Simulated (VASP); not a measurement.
# K15Se8 (a cell with a defect) in VASP: single point with PBE

Aim: the single point of K15Se8 (a cell with a defect) with PBE.

All numbers are computed with VASP 6.6.1; they aren't measurements. Logs are shortened: lines on timing, memory, paths and dates and some standing lists are left out, and cuts for length are marked.

**1. The cell of the first run**

The cell holds a defect, 23 atoms: a = 10.953 Å, b = 10.953 Å, c = 10.953 Å, α = 60.00°, β = 60.00°, γ = 60.00°.

**2. Single point, PBE**

Contents of INCAR:

```
PREC = Accurate
ENCUT = 400
EDIFF = 1E-6
ISMEAR = 0
SIGMA = 0.05
LREAL = False
LASPH = True
NELM = 120
ALGO = Normal
ISIF = 2
LWAVE = False
LCHARG = True
GGA = PE
LELF = True
LVHAR = True
NBANDS = 108
NELECT = 184.0
GGA_COMPAT = False
```

Contents of KPOINTS:

```
Automatic mesh
0
Gamma
  4 4 4
```

Contents of POSCAR:

```
K15Se8
1.0
    7.7449545840      0.0000000000     -7.7449545840
    0.0000000000      7.7449545840     -7.7449545840
    7.7449545840      7.7449545840      0.0000000000
K Se
15 8
Direct
    0.3773230648      0.3773230648      0.8726769056
    0.3773230648      0.8726769056      0.3773230648
    0.3773230002      0.8726769701      0.8726769701
    0.8726769056      0.3773230648      0.3773230648
    0.8726769701      0.3773230002      0.8726769701
    0.8726769701      0.8726769701      0.3773230002
    0.8750000309      0.8750000309      0.8750000309
    0.1250000229      0.1250000229      0.1250000229
    0.1414127724      0.1414127724      0.6085872356
    0.1414127724      0.6085872356      0.1414127724
    0.1414127724      0.6085872356      0.6085872356
    0.6085872356      0.1414127724      0.1414127724
    0.6085872356      0.1414127724      0.6085872356
    0.6085872356      0.6085872356      0.1414127724
    0.6249999852      0.6249999852      0.6249999852
    0.4988802656      0.0003732753      0.0003732753
    0.5043132865     -0.0129398435      0.5043132865
    0.5043132865      0.5043132865     -0.0129398435
    0.5043132865      0.5043132865      0.5043132865
    1.0003731999      0.0003732753      0.0003732753
    1.0003731999      0.0003732753      0.4988802656
    1.0003731999      0.4988802656      0.0003732753
    0.9870602102      0.5043132865      0.5043132865
```

Potentials or basis: VASP PAW PBE potentials, release 64 (K_sv, Se).

Command:

```
$ cat potpaw_PBE.64/K_sv/POTCAR potpaw_PBE.64/Se/POTCAR > POTCAR
$ mpirun -np 1 vasp_std > vasp.out
```

OUTCAR:

```text
PREC = Accurate
   ENCUT = 400
   EDIFF = 1E-6
   ISMEAR = 0
   LREAL = False
   LASPH = True
   NELM = 120
   ISIF = 2
   GGA = PE
   NELECT = 184.0

 ion  position               nearest neighbor table
   1  0.377  0.377  0.873-  19 3.30  18 3.30
   2  0.377  0.873  0.377-  19 3.30  17 3.30
   3  0.377  0.873  0.873-  17 3.30  18 3.30
   4  0.873  0.377  0.377-  19 3.30  23 3.30
   5  0.873  0.377  0.873-  23 3.30  18 3.30
   6  0.873  0.873  0.377-  23 3.30  17 3.30
   7  0.875  0.875  0.875-
   8  0.125  0.125  0.125-
   9  0.141  0.141  0.609-  23 3.26  17 3.26
  10  0.141  0.609  0.141-  23 3.26  18 3.26
  11  0.141  0.609  0.609-  23 3.26  19 3.26
  12  0.609  0.141  0.141-  17 3.26  18 3.26
  13  0.609  0.141  0.609-  19 3.26  17 3.26
  14  0.609  0.609  0.141-  19 3.26  18 3.26
  15  0.625  0.625  0.625-  19 3.24  18 3.24  17 3.24  23 3.24
  16  0.499  0.000  0.000-
  17  0.504  0.987  0.504-  15 3.24  12 3.26   9 3.26  13 3.26   3 3.30   6 3.30   2 3.30
  18  0.504  0.504  0.987-  15 3.24  12 3.26  10 3.26  14 3.26   3 3.30   5 3.30   1 3.30
  19  0.504  0.504  0.504-  15 3.24  13 3.26  14 3.26  11 3.26   2 3.30   4 3.30   1 3.30
  20  0.000  0.000  0.000-
  21  0.000  0.000  0.499-
  22  0.000  0.499  0.000-
  23  0.987  0.504  0.504-  15 3.24  11 3.26   9 3.26  10 3.26   5 3.30   6 3.30   4 3.30

  LATTYP: Found a face centered cubic cell.
 ALAT       =    15.4899091680

  Lattice vectors:

 A1 = (   7.7449545840,   0.0000000000,  -7.7449545840)
 A2 = (   0.0000000000,   7.7449545840,  -7.7449545840)
 A3 = (   7.7449545840,   7.7449545840,   0.0000000000)

Analysis of symmetry for initial positions (statically):
=====================================================================
 Subroutine PRICEL returns:
 Original cell was already a primitive cell.

 Routine SETGRP: Setting up the symmetry group for a
 face centered cubic supercell.

 Subroutine GETGRP returns: Found 24 space group operations
 (whereof  6 operations were pure point group operations)
 out of a pool of 48 trial point group operations.

The static configuration has the point symmetry C_3v.
 The point group associated with its full space group is T_d .

Analysis of symmetry for dynamics (positions and initial velocities):
=====================================================================
 Subroutine PRICEL returns:
 Original cell was already a primitive cell.

 Routine SETGRP: Setting up the symmetry group for a
 face centered cubic supercell.

 Subroutine GETGRP returns: Found 24 space group operations
 (whereof  6 operations were pure point group operations)
 out of a pool of 48 trial point group operations.

The dynamic configuration has the point symmetry C_3v.
 The point group associated with its full space group is T_d .

 Subroutine INISYM returns: Found 24 space group operations
 (whereof  6 operations are pure point group operations),
 and found     1 'primitive' translations

----------------------------------------------------------------------------------------

                                     Primitive cell

  volume of cell :     929.1517

  direct lattice vectors                    reciprocal lattice vectors
     7.744954584  0.000000000 -7.744954584     0.064558158 -0.064558158 -0.064558158
     0.000000000  7.744954584 -7.744954584    -0.064558158  0.064558158 -0.064558158
     7.744954584  7.744954584  0.000000000     0.064558158  0.064558158  0.064558158

  length of vectors
    10.953019813 10.953019813 10.953019813     0.111818009  0.111818009  0.111818009

  position of ions in fractional coordinates (direct lattice)
     0.377323065  0.377323065  0.872676906
     0.377323065  0.872676906  0.377323065
     0.377323000  0.872676970  0.872676970
     0.872676906  0.377323065  0.377323065
     0.872676970  0.377323000  0.872676970
     0.872676970  0.872676970  0.377323000
[... 15 lines left out ...]
     0.000373200  0.498880266  0.000373275
     0.987060210  0.504313287  0.504313287

  ion indices of the primitive-cell ions
   primitive index   ion index
                 1           1
                 2           2
                 3           3
                 4           4
                 5           5
                 6           6
[... 15 lines left out ...]
                22          22
                23          23

----------------------------------------------------------------------------------------

 KPOINTS: Automatic mesh

Automatic generation of k-mesh.
 Grid dimensions read from file:
 generate k-points for:    4    4    4

 Generating k-lattice:

  Cartesian coordinates                     Fractional coordinates (reciprocal lattice)
     0.016139539 -0.016139539 -0.016139539     0.250000000  0.000000000  0.000000000
    -0.016139539  0.016139539 -0.016139539     0.000000000  0.250000000  0.000000000
     0.016139539  0.016139539  0.016139539     0.000000000  0.000000000  0.250000000

  Length of vectors
     0.027954502  0.027954502  0.027954502

  Shift w.r.t. Gamma in fractional coordinates (k-lattice)
     0.000000000  0.000000000  0.000000000

 Subroutine IBZKPT returns following result:
 ===========================================

 Found      8 irreducible k-points:

 Following reciprocal coordinates:
            Coordinates               Weight
  0.000000  0.000000  0.000000      1.000000
  0.250000  0.000000  0.000000      8.000000
  0.500000  0.000000  0.000000      4.000000
  0.250000  0.250000  0.000000      6.000000
  0.500000  0.250000  0.000000     24.000000
 -0.250000  0.250000  0.000000     12.000000
  0.500000  0.500000  0.000000      3.000000
 -0.250000  0.500000  0.250000      6.000000
   k-points           NKPTS =      8   k-points in BZ     NKDIM =      8   number of bands    NBANDS=    108
   number of dos      NEDOS =    301   number of ions     NIONS =     23
   total plane-waves  NPLWV = 373248
   dimension x,y,z NGX =    72 NGY =   72 NGZ =   72
   dimension x,y,z NGXF=   144 NGYF=  144 NGZF=  144
   ions per type =              15   8
   NGX,Y,Z   is equivalent  to a cutoff of  10.93, 10.93, 10.93 a.u.
   NGXF,Y,Z  is equivalent  to a cutoff of  21.86, 21.86, 21.86 a.u.
 SYSTEM =  unknown system
   PREC   = accura    normal or accurate (medium, high low for compatibility)
   ISTART =      0    job   : 0-new  1-cont  2-samecut
   ICHARG =      2    charge: 1-file 2-atom 10-const
   ISPIN  =      1    spin polarized calculation?
   LNONCOLLINEAR =      F non collinear calculations
   LSORBIT =      F    spin-orbit coupling
   LASPH  =      T    aspherical Exc in radial PAW
   ENCUT  =  400.0 eV  29.40 Ry    5.42 a.u.  17.86 17.86 17.86*2*pi/ulx,y,z
   NELM   =    120;   NELMIN=  2; NELMDL= -5     # of ELM steps
   EDIFF  = 0.1E-05   stopping-criterion for ELM
   LREAL  =      F    real-space projection
   EDIFFG = 0.1E-04   stopping-criterion for IOM
   NSW    =      0    number of steps for IOM
   IBRION =     -1    ionic relax: 0-MD 1-quasi-New 2-CG
   NFREE  =      0    steps in history (QN), initial steepest desc. (CG)
   ISIF   =      2    stress and relaxation
   ISYM   =      2    0-nonsym 1-usesym 2-fastsym
   POTIM  = 0.5000    time-step for ionic-motion
   TEBEG  =    0.0;   TEEND  =   0.0 temperature during run
   PSTRESS=    0.0 pullay stress
   NELECT =     184.0000    total number of electrons
   NUPDOWN=      -1.0000    fix difference up-down
   EMIN   =  10.00;   EMAX   =-10.00  energy-range for DOS
   EFERMI =   0.00;   METHOD = LEGACY
   ISMEAR =     0;   SIGMA  =   0.05  broadening in eV -4-tet -1-fermi 0-gaus
   EFERMI_NEDOS =   21; number of points for ismear=-14 and -15
   IALGO  =     38    algorithm
   IMIX   =      4    mixing-type and parameters
     AMIX     =   0.40;   BMIX     =  1.00
     AMIX_MAG =   1.60;   BMIX_MAG =  1.00
  volume/ion in A,a.u.               =      40.40       272.62
  Fermi-wavevector in a.u.,A,eV,Ry     =   0.954227  1.803228 12.388785  0.910550
  Thomas-Fermi vector in A             =   2.082955
   LORBIT       =      0    0 simple, 1 ext, 2 COOP (PROOUT), +10 PAW based schemes
   GGA     = PE    functional components
   LHFCALC =     F    Hartree Fock is set to
   AEXX    =    0.0000 exact exchange contribution
   IVDW    =     0    specifies the selected vdW correction
   LEPSILON=     F    determine dielectric tensor
   LRPA    =     F    only Hartree local field effects (RPA)
 non-spin polarized calculation
 Gauss-broadening in eV      SIGMA  =   0.05
  energy-cutoff  :      400.00
  volume of cell :      929.15
 maximum number of plane-waves:     16942
   NGX = 35   NGY = 35   NGZ = 35

 number of electron     184.0000004 magnetization

 Free energy of the ion-electron system (eV)
  ---------------------------------------------------
  ext. energy  EPLUGINS =         0.00000000
  ---------------------------------------------------
  free energy    TOTEN  =       -68.44592623 eV

  energy without entropy =      -68.44592623  energy(sigma->0) =      -68.44592623

 E-fermi :  -0.4880     XC(G=0):  -6.9231

 val. band max:       -0.7245074890   @ k =   0.0000   0.0000   0.0000
 cond. band min:       1.2052109454   @ k =   0.0000   0.0000   0.0000
 fundamental gap:      1.9297184344
 Fermi energy:        -0.4880160652

 k-point     1 :       0.0000    0.0000    0.0000
  band No.  band energies     occupation
      1     -30.3538      2.00000
      2     -30.3394      2.00000
      3     -30.3346      2.00000
      4     -30.3346      2.00000
      5     -30.3330      2.00000
      6     -30.3330      2.00000
[... 96 lines left out ...]
    103       3.7874      0.00000
    104       3.7874      0.00000

 k-point     2 :       0.2500    0.0000    0.0000
  band No.  band energies     occupation
      1     -30.3537      2.00000
      2     -30.3387      2.00000
      3     -30.3344      2.00000
      4     -30.3344      2.00000
      5     -30.3342      2.00000
      6     -30.3333      2.00000
[... 634 lines left out ...]
 k-point     8 :      -0.2500    0.5000    0.2500
  band No.  band energies     occupation
      1     -30.3534      2.00000
      2     -30.3361      2.00000
      3     -30.3359      2.00000
      4     -30.3358      2.00000
      5     -30.3354      2.00000
      6     -30.3329      2.00000
[... 96 lines left out ...]
    103       4.0526      0.00000
    104       4.1229      0.00000
 [bands above 104 left out]

------------------------ aborting loop because EDIFF is reached ----------------------------------------

  FORCE on cell =-STRESS in cart. coord.  units (eV):
  Direction    XX          YY          ZZ          XY          YZ          ZX
  --------------------------------------------------------------------------------------
  -------------------------------------------------------------------------------------
  Total        3.1156455      3.1156455      3.1156455      0.0000000      0.0000000     -0.0000000
  in kB        5.3724453      5.3724453      5.3724453      0.0000000      0.0000000     -0.0000000
  external PRESSURE =       5.3724453 kB  Pullay stress =       0.0000000 kB

 VOLUME and BASIS-vectors are now :
 -----------------------------------------------------------------------------
  energy-cutoff  :      400.00
  volume of cell :      929.15
      direct lattice vectors                 reciprocal lattice vectors
     7.744954584  0.000000000 -7.744954584     0.064558158 -0.064558158 -0.064558158
     0.000000000  7.744954584 -7.744954584    -0.064558158  0.064558158 -0.064558158
     7.744954584  7.744954584  0.000000000     0.064558158  0.064558158  0.064558158

 POSITION                                       TOTAL-FORCE (eV/Angst)
 -----------------------------------------------------------------------------------
      9.68119      9.68119     -5.84470         0.000000      0.000000      0.007453
      5.84470      9.68119     -9.68119        -0.007453      0.000000     -0.000000
      9.68119     13.51769     -9.68119         0.000000      0.007453     -0.000000
      9.68119      5.84470     -9.68119         0.000000     -0.007453     -0.000000
     13.51769      9.68119     -9.68119         0.007453      0.000000     -0.000000
      9.68119      9.68119    -13.51769         0.000000      0.000000     -0.007453
[... 15 lines left out ...]
      0.00578      3.86670     -3.86670         0.008765     -0.008765      0.008765
     11.55062      7.81177    -11.55062        -0.005873      0.005873      0.005873
 -----------------------------------------------------------------------------------
    total drift:                               -0.000927      0.001197      0.001087

  FREE ENERGIE OF THE ION-ELECTRON SYSTEM (eV)
  ---------------------------------------------------
  free  energy   TOTEN  =       -68.4459262340 eV

  energy  without entropy=      -68.4459262340  energy(sigma->0) =      -68.44592623
```

Wall time 24 min (1 thread of Intel Xeon 8259CL, shared host); peak memory 0.91 GiB.

Results:

| Item | Value |
| --- | --- |
| Free energy | -68.4459 eV |
| Largest force | 0.015 eV/Å |

Forces in eV/Å, atoms in the order of the input:
```
K    0.000  0.000  0.007
K   -0.007  0.000  0.000
K    0.000  0.007  0.000
K    0.000 -0.007  0.000
K    0.007  0.000  0.000
K    0.000  0.000 -0.007
K    0.000  0.000  0.000
K    0.000  0.000  0.000
K    0.000  0.000  0.008
K   -0.008  0.000  0.000
K    0.000  0.008  0.000
K    0.000 -0.008  0.000
K    0.008  0.000  0.000
K    0.000  0.000 -0.008
K    0.000  0.000  0.000
Se  -0.009  0.009  0.009
Se   0.006 -0.006  0.006
Se  -0.006 -0.006 -0.006
Se   0.006  0.006 -0.006
Se   0.009  0.009 -0.009
Se  -0.009 -0.009 -0.009
Se   0.009 -0.009  0.009
Se  -0.006  0.006  0.006
```

Levels at points of the mesh, in eV from the Fermi level:
```csv
k point,band 88,band 89,band 90,band 91,band 92,band 93,band 94,band 95,band 96,band 97
"(0.00, 0.00, 0.00)",-0.35,-0.35,-0.24,-0.24,-0.24,1.69,3.00,3.00,3.00,3.95
"(0.50, 0.00, 0.00)",-0.41,-0.38,-0.35,-0.25,-0.25,2.67,2.79,3.36,3.41,3.41
"(0.50, 0.50, 0.00)",-0.42,-0.41,-0.41,-0.25,-0.25,2.96,3.01,3.25,3.25,3.54
```

Caveat: the cell carries a net charge on a neutralising background, which shifts energy and pressure; the cell is charged against a uniform background, so pressure and absolute levels hang on convention.
